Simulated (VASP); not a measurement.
# Ti2C (R-3m) in VASP: equation of state

How stiff is Ti2C in PBE, and what volume does it want? The cell is scaled to several volumes.

All numbers are computed with VASP 6.6.1; they aren't measurements. Logs are shortened: lines on timing, memory, paths and dates and some standing lists are left out, and cuts for length are marked.

## Step 1: Starting point

The structure is trigonal, space group R-3m (No. 166). The conventional cell has a = 3.081 Å, b = 3.081 Å, c = 14.441 Å, α = 90.00°, β = 90.00°, γ = 120.00°. Ti (site symmetry 3m) is surrounded by 3 C at 2.11 Å. C (site symmetry -3m) has 6 Ti at 2.11 Å as nearest neighbours.

The cell comes from a database or a generator and needn't be the stable form of this composition.

## Step 2: Equation of state, PBE, 12.40 Å³/atom (volume scaled by 0.94)

File INCAR:

```
PREC = Accurate ; ENCUT = 520
EDIFF = 1E-7 ; ISMEAR = -1
SIGMA = 0.05 ; LREAL = F
LASPH = T ; NELM = 100
ALGO = Normal ; ISIF = 2
LWAVE = F ; LCHARG = F
GGA = PE ; NBANDS = 21
```

File KPOINTS:

```
Automatic mesh
0
Gamma
  10 10 10
```

File POSCAR:

```
Ti2C
1.0
    1.5092465358      0.8713638937      4.7155020782
   -1.5092465358      0.8713638937      4.7155020782
    0.0000000000     -1.7427277875      4.7155020782
Ti C
2 1
Direct
    0.7545021700      0.7545021700      0.7545021700
    0.2454978300      0.2454978300      0.2454978300
    0.5000000000      0.5000000000      0.5000000000
```

Potentials or basis: VASP PAW PBE potentials, release 64 (Ti_sv, C).

Command:

```
cat potpaw_PBE.64/Ti_sv/POTCAR potpaw_PBE.64/C/POTCAR > POTCAR
mpirun -np 1 vasp_std > vasp.out
```

OUTCAR:

```text
PREC = Accurate
   ENCUT = 520
   EDIFF = 1E-7
   ISMEAR = -1
   LREAL = F
   LASPH = T
   NELM = 100
   ISIF = 2
   GGA = PE

 Found    116 irreducible k-points:

 Following reciprocal coordinates:
            Coordinates               Weight
  0.000000  0.000000  0.000000      1.000000
  0.100000 -0.000000  0.000000      6.000000
  0.200000 -0.000000  0.000000      6.000000
  0.300000  0.000000 -0.000000      6.000000
  0.400000  0.000000  0.000000      6.000000
  0.500000 -0.000000  0.000000      3.000000
   k-points           NKPTS =    116   k-points in BZ     NKDIM =    116   number of bands    NBANDS=     21
   number of dos      NEDOS =    301   number of ions     NIONS =      3
   total plane-waves  NPLWV =  64000
   dimension x,y,z NGX =    40 NGY =   40 NGZ =   40
   dimension x,y,z NGXF=    80 NGYF=   80 NGZF=   80
   ions per type =               2   1
   NGX,Y,Z   is equivalent  to a cutoff of  13.23, 13.23, 13.23 a.u.
   NGXF,Y,Z  is equivalent  to a cutoff of  26.46, 26.46, 26.46 a.u.
 SYSTEM =  unknown system
   PREC   = accura    normal or accurate (medium, high low for compatibility)
   ISTART =      0    job   : 0-new  1-cont  2-samecut
   ICHARG =      2    charge: 1-file 2-atom 10-const
   ISPIN  =      1    spin polarized calculation?
   LNONCOLLINEAR =      F non collinear calculations
   LSORBIT =      F    spin-orbit coupling
   LASPH  =      T    aspherical Exc in radial PAW
   ENCUT  =  520.0 eV  38.22 Ry    6.18 a.u.   9.35  9.35  9.35*2*pi/ulx,y,z
   NELM   =    100;   NELMIN=  2; NELMDL= -5     # of ELM steps
   EDIFF  = 0.1E-06   stopping-criterion for ELM
   LREAL  =      F    real-space projection
   EDIFFG = 0.1E-05   stopping-criterion for IOM
   NSW    =      0    number of steps for IOM
   IBRION =     -1    ionic relax: 0-MD 1-quasi-New 2-CG
   NFREE  =      0    steps in history (QN), initial steepest desc. (CG)
   ISIF   =      2    stress and relaxation
   ISYM   =      2    0-nonsym 1-usesym 2-fastsym
   POTIM  = 0.5000    time-step for ionic-motion
   TEBEG  =    0.0;   TEEND  =   0.0 temperature during run
   PSTRESS=    0.0 pullay stress
   NELECT =      28.0000    total number of electrons
   NUPDOWN=      -1.0000    fix difference up-down
   EMIN   =  10.00;   EMAX   =-10.00  energy-range for DOS
   EFERMI =   0.00;   METHOD = LEGACY
   ISMEAR =    -1;   SIGMA  =   0.05  broadening in eV -4-tet -1-fermi 0-gaus
   EFERMI_NEDOS =   21; number of points for ismear=-14 and -15
   IALGO  =     38    algorithm
   IMIX   =      4    mixing-type and parameters
     AMIX     =   0.40;   BMIX     =  1.00
     AMIX_MAG =   1.60;   BMIX_MAG =  1.00
  volume/ion in A,a.u.               =      12.40        83.70
  Fermi-wavevector in a.u.,A,eV,Ry     =   1.489068  2.813930 30.168518  2.217323
  Thomas-Fermi vector in A             =   2.602023
   LORBIT       =      0    0 simple, 1 ext, 2 COOP (PROOUT), +10 PAW based schemes
   GGA     = PE    functional components
   LHFCALC =     F    Hartree Fock is set to
   AEXX    =    0.0000 exact exchange contribution
   IVDW    =     0    specifies the selected vdW correction
   LEPSILON=     F    determine dielectric tensor
   LRPA    =     F    only Hartree local field effects (RPA)
 non-spin polarized calculation
  energy-cutoff  :      520.00
  volume of cell :       37.21
 maximum number of plane-waves:      1022
 NGX is ok and might be reduce to    40
   NGX = 19   NGY = 19   NGZ = 19

 number of electron      27.9999998 magnetization

 Free energy of the ion-electron system (eV)
  ---------------------------------------------------
  ext. energy  EPLUGINS =         0.00000000
  ---------------------------------------------------
  free energy    TOTEN  =       -26.73448078 eV

  energy without entropy =      -26.71889326  energy(sigma->0) =      -26.72668702

 E-fermi :   9.0395     XC(G=0): -12.1271

 val. band max:        9.0154908759   @ k =  -0.4000   0.5000   0.4000
 cond. band min:       9.0583051421   @ k =   0.3000   0.2000   0.1000
 fundamental gap:      0.0428142663
 Fermi energy:         9.0394870141

 k-point     1 :       0.0000    0.0000    0.0000
  band No.  band energies     occupation
      1     -47.5760      2.00000
      2     -47.4456      2.00000
      3     -24.2251      2.00000
      4     -23.6002      2.00000
      5     -23.6002      2.00000
      6     -23.5345      2.00000
[... 13 lines left out ...]
     20      12.2787      0.00000
     21      13.3998      0.00000

 k-point     2 :       0.1000   -0.0000    0.0000
  band No.  band energies     occupation
      1     -47.5675      2.00000
      2     -47.4433      2.00000
      3     -24.2042      2.00000
      4     -23.6420      2.00000
      5     -23.6098      2.00000
      6     -23.5500      2.00000
[... 13 lines left out ...]
     20      12.3480      0.00000
     21      13.6009      0.00000

 k-point     3 :       0.2000   -0.0000    0.0000
  band No.  band energies     occupation
      1     -47.5444      2.00000
      2     -47.4382      2.00000
      3     -24.1467      2.00000
      4     -23.7472      2.00000
      5     -23.6536      2.00000
      6     -23.6346      2.00000
[... 13 lines left out ...]
     20      12.5601      0.00000
     21      14.0798      0.00000

 k-point     4 :       0.3000    0.0000   -0.0000
  band No.  band energies     occupation
      1     -47.5130      2.00000
      2     -47.4346      2.00000
      3     -24.0702      2.00000
      4     -23.8734      2.00000
      5     -23.7714      2.00000
      6     -23.6651      2.00000
[... 13 lines left out ...]
     20      12.6293      0.00000
     21      14.6121      0.00000

 k-point     5 :       0.4000    0.0000    0.0000
  band No.  band energies     occupation
      1     -47.4818      2.00000
      2     -47.4373      2.00000
      3     -24.0269      2.00000
      4     -23.9610      2.00000
      5     -23.8315      2.00000
      6     -23.6895      2.00000
[... 13 lines left out ...]
     20      12.6343      0.00000
     21      13.7420      0.00000

 k-point     6 :       0.5000   -0.0000    0.0000
  band No.  band energies     occupation
      1     -47.4638      2.00000
      2     -47.4443      2.00000
      3     -24.0418      2.00000
      4     -23.9801      2.00000
      5     -23.8061      2.00000
      6     -23.7448      2.00000
[... 13 lines left out ...]
     20      12.8639      0.00000
     21      12.9233      0.00000

 [... further k-points ...]

------------------------ aborting loop because EDIFF is reached ----------------------------------------

  FORCE on cell =-STRESS in cart. coord.  units (eV):
  Direction    XX          YY          ZZ          XY          YZ          ZX
  --------------------------------------------------------------------------------------
  -------------------------------------------------------------------------------------
  Total        3.1972489      3.1972489      3.1420403      0.0000000     -0.0000000      0.0000000
  in kB      137.6727810    137.6727810    135.2955145      0.0000000     -0.0000000      0.0000000
  external PRESSURE =     136.8803588 kB  Pullay stress =       0.0000000 kB

 VOLUME and BASIS-vectors are now :
 -----------------------------------------------------------------------------
  energy-cutoff  :      520.00
  volume of cell :       37.21
      direct lattice vectors                 reciprocal lattice vectors
     1.509246536  0.871363894  4.715502078     0.331291136  0.191271027  0.070688832
    -1.509246536  0.871363894  4.715502078    -0.331291136  0.191271027  0.070688832
     0.000000000 -1.742727788  4.715502078     0.000000000 -0.382542054  0.070688832

 POSITION                                       TOTAL-FORCE (eV/Angst)
 -----------------------------------------------------------------------------------
      0.00000     -0.00000     10.67357         0.000000      0.000000     -0.766957
      0.00000     -0.00000      3.47294         0.000000     -0.000000      0.766957
      0.00000     -0.00000      7.07325         0.000000     -0.000000      0.000000
 -----------------------------------------------------------------------------------
    total drift:                                0.000000      0.000000     -0.000000

  FREE ENERGIE OF THE ION-ELECTRON SYSTEM (eV)
  ---------------------------------------------------
  free  energy   TOTEN  =       -26.7344807801 eV

  energy  without entropy=      -26.7188932612  energy(sigma->0) =      -26.72668702
```

OSZICAR:

```text
N       E                     dE             d eps       ncg     rms          rms(c)
DAV:   1     0.321082514704E+03    0.32108E+03   -0.14819E+04  4872   0.166E+03
DAV:   2     0.574398476524E+01   -0.31534E+03   -0.30589E+03  5042   0.474E+02
DAV:   3    -0.320111694500E+02   -0.37755E+02   -0.37273E+02  8082   0.142E+02
DAV:   4    -0.345083474940E+02   -0.24972E+01   -0.24920E+01  6154   0.348E+01
DAV:   5    -0.346377478340E+02   -0.12940E+00   -0.12939E+00  6882   0.654E+00    0.222E+01
DAV:   6    -0.269340263737E+02    0.77037E+01   -0.57437E+01  6370   0.611E+01    0.598E+00
DAV:   7    -0.267241601079E+02    0.20987E+00   -0.33148E+00  7381   0.166E+01    0.417E+00
DAV:   8    -0.267315436976E+02   -0.73836E-02   -0.27825E-01  5382   0.429E+00    0.599E-01
DAV:   9    -0.267318685935E+02   -0.32490E-03   -0.37261E-02  7640   0.144E+00    0.588E-01
DAV:  10    -0.267345233888E+02   -0.26548E-02   -0.66204E-03  5330   0.864E-01    0.603E-02
DAV:  11    -0.267344842862E+02    0.39103E-04   -0.87978E-04  7452   0.247E-01    0.633E-02
DAV:  12    -0.267344875011E+02   -0.32148E-05   -0.98555E-05  6551   0.941E-02    0.113E-02
DAV:  13    -0.267344809464E+02    0.65547E-05   -0.61413E-06  7545   0.264E-02    0.635E-03
DAV:  14    -0.267344808999E+02    0.46479E-07   -0.22850E-06  6433   0.151E-02    0.237E-03
DAV:  15    -0.267344807639E+02    0.13598E-06   -0.32054E-07  4419   0.420E-03    0.418E-04
DAV:  16    -0.267344807801E+02   -0.16111E-07   -0.22997E-08  2826   0.180E-03
   1 F= -.26734481E+02 E0= -.26726687E+02  d E =-.155875E-01
```

It took 5.2 min on 1 thread of Intel Xeon Platinum 8375C at 2.90GHz (Ice Lake), shared host; peak memory 0.28 GiB.

Results:

* Free energy: -26.7345 eV
* Pressure: 13.7 GPa
* Largest force: 0.767 eV/Å
* Band gap on the k mesh: none (metal or under the smearing width)

## Step 3: Equation of state, PBE, 12.67 Å³/atom (volume scaled by 0.96)

File INCAR:

```
ALGO = Normal
EDIFF = 1E-7
ENCUT = 520
GGA = PE
ISIF = 2
ISMEAR = -1
LASPH = T
LCHARG = F
LREAL = F
LWAVE = F
NBANDS = 21
NELM = 100
PREC = Accurate
SIGMA = 0.05
```

File KPOINTS:

```
k-points
0
Gamma
  10 10 10
```

File POSCAR:

```
Ti2C
1.0
    1.5198753828      0.8775004613      4.7487109334
   -1.5198753828      0.8775004613      4.7487109334
    0.0000000000     -1.7550009228      4.7487109334
Ti C
2 1
Direct
    0.7545021700      0.7545021700      0.7545021700
    0.2454978300      0.2454978300      0.2454978300
    0.5000000000      0.5000000000      0.5000000000
```

Potentials or basis: VASP PAW PBE potentials, release 64 (Ti_sv, C).

Command:

```
cat potpaw_PBE.64/Ti_sv/POTCAR potpaw_PBE.64/C/POTCAR > POTCAR
mpirun -np 1 vasp_std > vasp.out
```

Run time: 6.5 min. Hardware: 1 thread of Intel Xeon Platinum 8375C at 2.90GHz (Ice Lake), shared host; peak memory 0.28 GiB.

It converged, with:

```yaml
Free_energy: -26.7905 eV
Pressure: 8.9 GPa
Largest_force: 0.506 eV/Å
Band_gap_on_the_k_mesh: none (metal or under the smearing width)
```

## Step 4: Equation of state, PBE, 12.93 Å³/atom (volume scaled by 0.98)

File INCAR:

```
  PREC = Accurate
  ENCUT = 520
  EDIFF = 1E-7
  ISMEAR = -1
  SIGMA = 0.05
  LREAL = F
  LASPH = T
  NELM = 100
  ALGO = Normal
  ISIF = 2
  LWAVE = F
  LCHARG = F
  GGA = PE
  NBANDS = 21
```

File KPOINTS:

```
regular mesh
0
Gamma
  10 10 10
```

File POSCAR:

```
Ti2C
1.0
    1.5303576132      0.8835523799      4.7814616989
   -1.5303576132      0.8835523799      4.7814616989
    0.0000000000     -1.7671047599      4.7814616989
Ti C
2 1
Direct
    0.7545021700      0.7545021700      0.7545021700
    0.2454978300      0.2454978300      0.2454978300
    0.5000000000      0.5000000000      0.5000000000
```

Command:

```
cat potpaw_PBE.64/Ti_sv/POTCAR potpaw_PBE.64/C/POTCAR > POTCAR
mpirun -np 1 vasp_std > vasp.out
```

It took 5.3 min on 1 thread of Intel Xeon Platinum 8375C at 2.90GHz (Ice Lake), shared host; peak memory 0.28 GiB.

It converged, with:

| Property | Result |
| --- | --- |
| Free energy | -26.8242 eV |
| Pressure | 4.6 GPa |
| Largest force | 0.266 eV/Å |
| Band gap on the k mesh | none (metal or under the smearing width) |

## Step 5: Equation of state, PBE, 13.46 Å³/atom (volume scaled by 1.02)

File INCAR:

```
SYSTEM = Ti2C
ALGO     = Normal         ! electronic algorithm
EDIFF    = 1E-7           ! SCF threshold, eV
ENCUT    = 520            ! plane-wave cutoff, eV
GGA      = PE             ! functional
ISIF     = 2              ! what is computed and relaxed
ISMEAR   = -1             ! smearing method
LASPH    = .TRUE.         ! aspherical terms in the spheres
LCHARG   = .FALSE.        ! write CHGCAR
LREAL    = .FALSE.        ! projectors in reciprocal space
LWAVE    = .FALSE.        ! write WAVECAR
NBANDS   = 21             ! bands
NELM     = 100            ! most SCF steps
PREC     = Accurate       ! precision mode
SIGMA    = 0.05           ! smearing width, eV
```

File KPOINTS:

```
k-points
0
G
  10 10 10
  0 0 0
```

File POSCAR:

```
Ti2C
1.0
    1.5509017776      0.8954135587      4.8456500522
   -1.5509017776      0.8954135587      4.8456500522
    0.0000000000     -1.7908271176      4.8456500522
Ti C
2 1
Direct
    0.7545021700      0.7545021700      0.7545021700
    0.2454978300      0.2454978300      0.2454978300
    0.5000000000      0.5000000000      0.5000000000
```

Command:

```
cat potpaw_PBE.64/Ti_sv/POTCAR potpaw_PBE.64/C/POTCAR > POTCAR
mpirun -np 1 vasp_std > vasp.out
```

Wall time 5.3 min (1 thread of Intel Xeon Platinum 8375C at 2.90GHz (Ice Lake), shared host); peak memory 0.29 GiB.

Results (log left out):

| Property | Result |
| --- | --- |
| Free energy | -26.8326 eV |
| Pressure | -2.8 GPa |
| Largest force | 0.163 eV/Å |
| Band gap on the k mesh | none (metal or under the smearing width) |

## Step 6: Equation of state, PBE, 13.72 Å³/atom (volume scaled by 1.04)

File INCAR:

```
PREC     = Accurate       # precision mode
ENCUT    = 520            # plane-wave cutoff, eV
EDIFF    = 1E-7           # SCF threshold, eV
ISMEAR   = -1             # smearing method
SIGMA    = 0.05           # smearing width, eV
LREAL    = F              # projectors in reciprocal space
LASPH    = T              # aspherical terms in the spheres
NELM     = 100            # most SCF steps
ALGO     = Normal         # electronic algorithm
ISIF     = 2              # what is computed and relaxed
LWAVE    = F              # write WAVECAR
LCHARG   = F              # write CHGCAR
GGA      = PE             # functional
NBANDS   = 21             # bands
```

File KPOINTS:

```
Automatic mesh
0
Gamma
  10 10 10
```

File POSCAR:

```
Ti2C
1.0
    1.5609728505      0.9012280954      4.8771161940
   -1.5609728505      0.9012280954      4.8771161940
    0.0000000000     -1.8024561909      4.8771161940
Ti C
2 1
Direct
    0.7545021700      0.7545021700      0.7545021700
    0.2454978300      0.2454978300      0.2454978300
    0.5000000000      0.5000000000      0.5000000000
```

Potentials or basis: VASP PAW PBE potentials, release 64 (Ti_sv, C).

Command:

```
cat potpaw_PBE.64/Ti_sv/POTCAR potpaw_PBE.64/C/POTCAR > POTCAR
mpirun -np 1 vasp_std > vasp.out
```

Wall time 4.6 min (1 thread of Intel Xeon Platinum 8375C at 2.90GHz (Ice Lake), shared host); peak memory 0.29 GiB.

It converged, with:

```
Free energy            : -26.8111 eV
Pressure               : -6.0 GPa
Largest force          : 0.353 eV/Å
Band gap on the k mesh : none (metal or under the smearing width)
```

## Step 7: Equation of state, PBE, 13.99 Å³/atom (volume scaled by 1.06)

Edit INCAR of step 6 so:

```diff
@@ -7,3 +7,3 @@
 LASPH    = T              # aspherical terms in the spheres
-NELM     = 100            # most SCF steps
+NELM     = 60             # most SCF steps
 ALGO     = Normal         # electronic algorithm
```

File KPOINTS:

```
regular mesh
0
Gamma
  10 10 10
```

File POSCAR:

```
Ti2C
1.0
    1.5709156208      0.9069685565      4.9081814659
   -1.5709156208      0.9069685565      4.9081814659
    0.0000000000     -1.8139371131      4.9081814659
Ti C
2 1
Direct
    0.7545021700      0.7545021700      0.7545021700
    0.2454978300      0.2454978300      0.2454978300
    0.5000000000      0.5000000000      0.5000000000
```

Command:

```
cat potpaw_PBE.64/Ti_sv/POTCAR potpaw_PBE.64/C/POTCAR > POTCAR
mpirun -np 1 vasp_std > vasp.out
```

It took 5.2 min on 1 thread of Intel Xeon Platinum 8375C at 2.90GHz (Ice Lake), shared host; peak memory 0.28 GiB.

Results (log left out):

| Property | Result |
| --- | --- |
| Free energy | -26.7746 eV |
| Pressure | -8.9 GPa |
| Largest force | 0.530 eV/Å |
| Band gap on the k mesh | none (metal or under the smearing width) |

## Step 8: Equation of state, PBE

Potentials or basis: VASP PAW PBE potentials, release 64 (Ti_sv, C).

This step only gathers the single runs of the series.

Results:

| Quantity | Value |
| --- | --- |
| Equilibrium volume | 13.25 Å³/atom |
| Bulk modulus at fixed shape and positions | 182 GPa |
| Pressure derivative of the bulk modulus | 4.0 |

Energy against volume, from the lowest point:
```csv
volume (Å³/atom),energy (meV/atom)
12.403,34.36
12.667,15.69
12.931,4.47
13.194,0.00
13.458,1.64
13.722,8.81
13.986,20.98
```

Caveat: the cell was scaled at fixed shape and fractional positions, which overstates the stiffness of a crystal with free parameters, most of all of layers and chains.
